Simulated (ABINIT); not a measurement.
# HfS3 (P2_1/m) in ABINIT: settings compared

The runs below take HfS3 through band structure, with LDA, PBEsol.

Everything below comes from runs of ABINIT 10.8.3 (patched build). Logs are shortened: lines on timing, memory, paths and dates and some standing lists are left out, and cuts for length are marked. The log counts tension as positive stress, the text compression.

**What was measured.**

From “Insulator-to-superconductor transition in quasi-one-dimensional HfS3 under pressure”, 2021, arxiv:2111.02060, for a bulk crystal of HfS3: band gap 2.45 eV (optical).

The runs below are set against these values where they give the same quantity.

## Step 1: The crystal as given

The structure is monoclinic, space group P2_1/m (No. 11). The conventional cell has a = 5.134 Å, b = 3.599 Å, c = 9.169 Å, α = 90.00°, β = 97.56°, γ = 90.00°. Around Hf (site symmetry m) lie 8 S at 2.58 to 2.72 Å. S (site symmetry m) is surrounded by 1 S at 2.07 Å. S (site symmetry m) has 4 Hf at 2.58 to 2.72 Å as nearest neighbours. S (site symmetry m) is surrounded by 1 S at 2.07 Å.

The cell is a database's computed one.

## Step 2: Band structure, LDA

run.abi

```
# Datasets: ground state, then fixed potential
ndtset 2

# Pseudopotentials
pp_dirpath "./"
pseudos "Hf.LDA_PW-JTH.xml, S.LDA_PW-JTH.xml"

# Structure
acell 9.7018756789 6.8009059647 17.3270806465
rprim
     1.0000000000     0.0000000000     0.0000000000
     0.0000000000     1.0000000000     0.0000000000
    -0.1315159004     0.0000000000     0.9913140612
ntypat 2
znucl 72 16
natom 8
typat 1 1 2 2 2 2 2 2
xred
     0.7144151500     0.2500000000     0.3486404600
     0.2855848500     0.7500000000     0.6513595400
     0.4728427800     0.7500000000     0.1780485500
     0.5271572200     0.2500000000     0.8219514500
     0.7622976400     0.7500000000     0.5519010100
     0.2377023600     0.2500000000     0.4480989900
     0.1242709600     0.2500000000     0.8218152200
     0.8757290400     0.7500000000     0.1781847800
chkprim 0
chksymtnons 0
tolsym 1.0e-6

# Plane-wave basis
ecut 20.0
pawecutdg 40.0

# Exchange and correlation
ixc 7

# Bands and occupations
occopt 3
tsmear 0.05 eV

# SCF cycle
nstep 100

# Output
iomode 3
prtwf 0
prteig 0
prtebands 0
enunit 1
prtden1 1
prtvha1 1
prtvclmb1 1
prtpot1 1

# Dataset 1
kptopt1 1
ngkpt1 5 7 3
nshiftk1 1
shiftk1 0.0 0.0 0.0
nband1 36
tolvrs1 1.0e-9

# Dataset 2: bands along G-Y-H-C-E-M1-A-X-H1
iscf2 -2
getden2 1
nband2 42
nbdbuf2 4
tolwfr2 1.0e-11
kptopt2 -8
ndivsm2 5
prteig2 1
prtvol2 -3
kptbounds2
     0.0000000000     0.0000000000     0.0000000000
     0.0000000000     0.0000000000     0.5000000000
    -0.4713328177     0.0000000000     0.6107071406
    -0.5000000000     0.0000000000     0.5000000000
    -0.5000000000     0.5000000000     0.5000000000
    -0.5286671823     0.5000000000     0.3892928594
    -0.5000000000     0.5000000000     0.0000000000
    -0.5000000000     0.0000000000     0.0000000000
    -0.5286671823     0.0000000000     0.3892928594
```

Potentials or basis: JTH PAW LDA v2.0.

Started as:

```
abinit run.abi > log 2>&1
```

run.abo:

```text
.Version 10.8.3 of ABINIT
 DATASET    1 : space group P2_1/m (# 11); Bravais mP (primitive monocl.)
================================================================================
 Values of the parameters that define the memory need for DATASET  1.
     intxc =       0    ionmov =       0      iscf =      17    lmnmax =      18
     lnmax =       6     mgfft =      72  mpssoang =       3    mqgrid =    4891
     natom =       8  nloc_mem =       2    nspden =       1   nspinor =       1
    nsppol =       1      nsym =       4    n1xccc =       1    ntypat =       2
    occopt =       3   xclevel =       1
       mpw =        4863          nfft =       86400          nkpt =          32
 PAW method is used; the additional fine FFT grid is defined by:
   mgfftf=       100    nfftf =    240000
================================================================================
================================================================================

 DATASET    2 : space group P2_1/m (# 11); Bravais mP (primitive monocl.)
================================================================================
 Values of the parameters that define the memory need for DATASET  2.
     intxc =       0    ionmov =       0      iscf =      -2    lmnmax =      18
     lnmax =       6     mgfft =      72  mpssoang =       3    mqgrid =    4891
     natom =       8  nloc_mem =       2    nspden =       1   nspinor =       1
    nsppol =       1      nsym =       4    n1xccc =       1    ntypat =       2
    occopt =       3   xclevel =       1
       mpw =        4866          nfft =       86400          nkpt =         192
 PAW method is used; the additional fine FFT grid is defined by:
   mgfftf=       100    nfftf =    240000
================================================================================
================================================================================

--------------------------------------------------------------------------------
------------- Echo of variables that govern the present computation ------------
--------------------------------------------------------------------------------
 -outvars: echo values of preprocessed input variables --------
            acell      9.7018756789E+00  6.8009059647E+00  1.7327080647E+01 Bohr
              amu      1.78490000E+02  3.20660000E+01
          chkprim           0
      chksymtnons           0
             ecut      2.00000000E+01 Hartree
           enunit           1
           getden1          0
           getden2          1
             iscf1         17
             iscf2         -2
              ixc           7
           jdtset        1    2
           kptopt1          1
           kptopt2         -8
         kptrlatt        5    0    0      0    7    0      0    0    3
          kptrlen1     4.76063418E+01
          kptrlen2     3.00000000E+01
            natom           8
            nband1         36
            nband2         42
           nbdbuf1          0
           nbdbuf2          4
           ndtset           2
           ndivsm1          0
           ndivsm2          5
            ngfft          40      30      72
          ngfftdg          60      40     100
             nkpt1         32
             nkpt2        192
            nstep         100
             nsym           4
           ntypat           2
           occopt           3
        pawecutdg      4.00000000E+01 Hartree
        prtebands           0
           prteig1          0
           prteig2          1
           prtpot1          1
           prtpot2          0
         prtvclmb1          1
         prtvclmb2          0
           prtvha1          1
           prtvha2          0
           prtvol1          0
           prtvol2         -3
            prtwf           0
            rprim      1.0000000000E+00  0.0000000000E+00  0.0000000000E+00
                       0.0000000000E+00  1.0000000000E+00  0.0000000000E+00
                      -1.3151590040E-01  0.0000000000E+00  9.9131406120E-01
           shiftk1     0.00000000E+00  0.00000000E+00  0.00000000E+00
           shiftk2     5.00000000E-01  5.00000000E-01  5.00000000E-01
          spgroup          11
           tolsym      1.00000000E-06
           tolvrs1     1.00000000E-09
           tolvrs2     0.00000000E+00
           tolwfr1     0.00000000E+00
           tolwfr2     1.00000000E-11
[... 3004 lines left out ...]
 -2.1756E+00 -2.1755E+00 -1.0266E+00 -1.0265E+00 -1.0226E+00 -1.0225E+00
 -1.0194E+00 -1.0193E+00 -4.5419E-01 -4.5053E-01 -3.5174E-01 -3.4820E-01
 -3.0498E-01 -3.0132E-01 -9.6822E-02 -7.9772E-02 -4.8994E-02 -4.5526E-02
 -3.1842E-02 -2.9166E-02 -5.8500E-04  4.6739E-03  1.6453E-02  2.2980E-02
  3.1113E-02  3.4184E-02  5.4327E-02  7.4619E-02  8.3597E-02  8.4397E-02
  1.4360E-01  1.4830E-01  1.5638E-01  1.6044E-01  2.0083E-01  2.0487E-01
  2.4784E-01  2.5166E-01  2.6790E-01  2.7369E-01  2.9383E-01  2.9695E-01

--- !ResultsGS
iteration_state: {dtset: 2, }
comment   : Summary of ground state results
lattice_vectors:
- [  9.7018757,   0.0000000,   0.0000000, ]
- [  0.0000000,   6.8009060,   0.0000000, ]
- [ -2.2787866,   0.0000000,  17.1765787, ]
lattice_lengths: [   9.70188,    6.80091,   17.32708, ]
lattice_angles: [ 90.000,  97.557,  90.000, ] # degrees, (23, 13, 12)
lattice_volume:   1.1333372E+03
convergence: {deltae:  0.000E+00, res2:  0.000E+00, residm:  9.998E-12, diffor:  0.000E+00, }
etotal    :  -1.63133754E+02
entropy   :   0.00000000E+00
fermie    :   1.11156992E-01
cartesian_stress_tensor: null
pressure_GPa: null
xred      :
- [  7.1442E-01,   2.5000E-01,   3.4864E-01, Hf]
- [  2.8558E-01,   7.5000E-01,   6.5136E-01, Hf]
- [  4.7284E-01,   7.5000E-01,   1.7805E-01,  S]
- [  5.2716E-01,   2.5000E-01,   8.2195E-01,  S]
- [  7.6230E-01,   7.5000E-01,   5.5190E-01,  S]
- [  2.3770E-01,   2.5000E-01,   4.4810E-01,  S]
- [  1.2427E-01,   2.5000E-01,   8.2182E-01,  S]
- [  8.7573E-01,   7.5000E-01,   1.7818E-01,  S]
cartesian_forces: null
force_length_stats: {min: null, max: null, mean: null, }
...

 Integrated electronic density in atomic spheres:
 ------------------------------------------------
 Atom  Sphere_radius  Integrated_density
    1        2.41119          9.46219460
    2        2.41119          9.46219460
    3        1.90380          3.57954957
    4        1.90380          3.57954957
    5        1.90380          3.61024125
    6        1.90380          3.61024125
    7        1.90380          3.58315493
    8        1.90380          3.58315493

================================================================================

 ----iterations are completed or convergence reached----

 Mean square residual over all n,k,spin=   61.850E-13; max=  99.981E-13
 reduced coordinates (array xred) for    8 atoms
       0.714415150000      0.250000000000      0.348640460000
       0.285584850000      0.750000000000      0.651359540000
       0.472842780000      0.750000000000      0.178048550000
       0.527157220000      0.250000000000      0.821951450000
       0.762297640000      0.750000000000      0.551901010000
       0.237702360000      0.250000000000      0.448098990000
       0.124270960000      0.250000000000      0.821815220000
       0.875729040000      0.750000000000      0.178184780000

 cartesian coordinates (angstrom) at end:
    1      3.24739636683660     0.89972111189300     3.16895142193491
    2      0.68073319892587     2.69916333567900     5.92050257297696
    3      2.21287474294544     2.69916333567900     1.61836410408577
    4      1.71525482281703     0.89972111189300     7.47108989082611
    5      3.24811739458895     2.69916333567900     5.01647884014040
    6      0.68001217117352     0.89972111189300     4.07297515477148
    7     -0.35300359546526     0.89972111189300     7.46985163450839
    8      4.28113316122773     2.69916333567900     1.61960236040349
 length scales=  9.701875678900  6.800905964700 17.327080646500 bohr
              =  5.134011508805  3.598884447572  9.169096203386 angstroms
 Eigenvalues (   eV  ) for nkpt= 192  k points:
 kpt#   1, nband= 42, wtk=  1.00000, kpt=  0.0000  0.0000  0.0000 (reduced coord)
 -59.20016  -59.19938  -27.94594  -27.91828  -27.82887  -27.82159  -27.74443  -27.72499
 -12.63259  -12.37028  -10.10634   -8.80227   -7.51003   -7.49313   -3.33695   -3.04925
  -2.39952   -2.02542   -1.93331   -0.99429   -0.85604    0.09406    0.49230    1.42706
   1.89640    2.05219    2.08549    2.22047    2.39378    2.50325    3.53764    4.18892
   6.18817    6.28192    6.43183    6.73638    6.94703    7.12123    7.14310    7.25212
   7.83131    8.23893
 kpt#   2, nband= 42, wtk=  1.00000, kpt=  0.0000  0.0000  0.0250 (reduced coord)
 -59.20016  -59.19938  -27.94594  -27.91828  -27.82887  -27.82159  -27.74443  -27.72499
 -12.63223  -12.37073  -10.10619   -8.80227   -7.51005   -7.49311   -3.33658   -3.04912
  -2.40709   -2.02501   -1.92554   -0.99418   -0.85623    0.09465    0.49255    1.42520
   1.89401    2.05437    2.08555    2.22042    2.39349    2.50297    3.53697    4.18962
   6.18791    6.28203    6.43257    6.73490    6.94788    7.12083    7.14207    7.25342
   7.83361    8.18317
 kpt#   3, nband= 42, wtk=  1.00000, kpt=  0.0000  0.0000  0.0500 (reduced coord)
 -59.20016  -59.19938  -27.94594  -27.91828  -27.82887  -27.82159  -27.74443  -27.72498
 -12.63115  -12.37209  -10.10573   -8.80228   -7.51011   -7.49304   -3.33550   -3.04874
[... 1313 lines left out ...]
 kpt# 191, nband= 42, wtk=  1.00000, kpt= -0.5268  0.0000  0.3633 (reduced coord)
 -59.19980  -59.19973  -27.93417  -27.93191  -27.82544  -27.82484  -27.73860  -27.73698
 -12.35870  -12.25960   -9.56673   -9.47841   -8.29984   -8.20215   -2.63016   -2.16268
  -1.32954   -1.23946   -0.86592   -0.79329   -0.00739    0.11893    0.40935    0.61630
   0.84956    0.92255    1.49484    2.05842    2.27943    2.29763    3.91045    4.02696
   4.25444    4.36563    5.46326    5.56953    6.73545    6.84473    7.28612    7.43805
   8.00638    8.15722
 kpt# 192, nband= 42, wtk=  1.00000, kpt= -0.5287  0.0000  0.3893 (reduced coord)
 -59.19980  -59.19973  -27.93426  -27.93182  -27.82547  -27.82482  -27.73866  -27.73691
 -12.35918  -12.25945   -9.57146   -9.47499   -8.29892   -8.19936   -2.63467   -2.17071
  -1.33319   -1.23883   -0.86646   -0.79365   -0.01592    0.12718    0.44772    0.62532
   0.84661    0.93019    1.47832    2.03049    2.27480    2.29657    3.90765    4.03552
   4.25521    4.36577    5.46493    5.57477    6.74413    6.84805    7.29003    7.44760
   7.99556    8.08048

== END DATASET(S) ==============================================================
================================================================================

 -outvars: echo values of variables after computation  --------
            acell      9.7018756789E+00  6.8009059647E+00  1.7327080647E+01 Bohr
           etotal1    -1.6313375389E+02
            fcart1     6.8162801051E-05 -2.3198700565E-31  4.8600383615E-04
                      -6.8162801051E-05 -2.3198700565E-31 -4.8600383615E-04
                      -3.5230751508E-03 -7.6555711864E-30  4.2376819278E-03
                       3.5230751508E-03  7.1915971751E-30 -4.2376819278E-03
                      -1.5034136314E-04 -2.3198700565E-31 -7.3382226742E-04
                       1.5034136314E-04 -2.3198700565E-31  7.3382226742E-04
                      -3.4979997070E-03  3.4798050847E-30 -4.7974559395E-03
                       3.4979997070E-03 -2.0878830508E-30  4.7974559395E-03
            rprim      1.0000000000E+00  0.0000000000E+00  0.0000000000E+00
                       0.0000000000E+00  1.0000000000E+00  0.0000000000E+00
                      -1.3151590040E-01  0.0000000000E+00  9.9131406120E-01
           strten1     1.4300444054E-04  1.6567373047E-04  1.4134179365E-04
                       0.0000000000E+00 -6.1163645635E-07  0.0000000000E+00
           xangst      3.2473963668E+00  8.9972111189E-01  3.1689514219E+00
                       6.8073319893E-01  2.6991633357E+00  5.9205025730E+00
                       2.2128747429E+00  2.6991633357E+00  1.6183641041E+00
                       1.7152548228E+00  8.9972111189E-01  7.4710898908E+00
                       3.2481173946E+00  2.6991633357E+00  5.0164788401E+00
                       6.8001217117E-01  8.9972111189E-01  4.0729751548E+00
                      -3.5300359547E-01  8.9972111189E-01  7.4698516345E+00
                       4.2811331612E+00  2.6991633357E+00  1.6196023604E+00
             xred      7.1441515000E-01  2.5000000000E-01  3.4864046000E-01
                       2.8558485000E-01  7.5000000000E-01  6.5135954000E-01
                       4.7284278000E-01  7.5000000000E-01  1.7804855000E-01
                       5.2715722000E-01  2.5000000000E-01  8.2195145000E-01
                       7.6229764000E-01  7.5000000000E-01  5.5190101000E-01
                       2.3770236000E-01  2.5000000000E-01  4.4809899000E-01
                       1.2427096000E-01  2.5000000000E-01  8.2181522000E-01
                       8.7572904000E-01  7.5000000000E-01  1.7818478000E-01
 Calculation completed.
```

Run time: 30 min. Hardware: 1 thread of Arm Neoverse V1, shared host; peak memory 0.77 GiB.

Results:

```yaml
Free_energy: -4439.0956 eV
Pressure: -4.4 GPa
Largest_force: 0.305 eV/Å
Band_gap_on_the_k_mesh: 0.95 eV, indirect (least direct gap 0.99 eV)
Band_gap_along_the_path: 0.96 eV, indirect (least direct gap 0.99 eV)
Valence_electrons_inside_the_program's_atomic_spheres: Hf 9.46; S 3.58, 3.61
```

Forces in eV/Å, atoms in the order of the input:
```
Hf   0.004  0.000  0.025
Hf  -0.004  0.000 -0.025
S   -0.181  0.000  0.218
S    0.181  0.000 -0.218
S   -0.008  0.000 -0.038
S    0.008  0.000  0.038
S   -0.180  0.000 -0.247
S    0.180  0.000  0.247
```

Levels at the corners of the path, in eV from the valence-band top:
| point | band 27 | band 28 | band 29 | band 30 | band 31 | band 32 | band 33 | band 34 |
| --- | --- | --- | --- | --- | --- | --- | --- | --- |
| Γ | -0.42 | -0.28 | -0.11 | 0.00 | 1.03 | 1.69 | 3.69 | 3.78 |
| Y | -0.36 | -0.29 | -0.16 | -0.03 | 0.96 | 1.76 | 3.66 | 3.79 |
| H | -1.02 | -0.47 | -0.23 | -0.21 | 1.40 | 1.53 | 1.75 | 1.86 |
| C | -1.05 | -0.56 | -0.24 | -0.21 | 1.38 | 1.56 | 1.76 | 1.82 |
| E | -1.55 | -1.55 | -1.08 | -1.08 | 1.75 | 1.75 | 3.54 | 3.54 |
| M1 | -1.55 | -1.55 | -1.07 | -1.07 | 1.77 | 1.77 | 3.49 | 3.49 |
| A | -1.62 | -1.62 | -0.98 | -0.98 | 1.74 | 1.74 | 3.47 | 3.47 |
| X | -0.62 | -0.22 | -0.20 | -0.15 | 1.38 | 1.56 | 1.73 | 1.80 |
| H1 | -1.02 | -0.47 | -0.23 | -0.21 | 1.40 | 1.53 | 1.75 | 1.86 |

Caveat: spin-orbit coupling is left out, which moves the levels of the heavy elements.

(Part 1 of 2 ends here.)
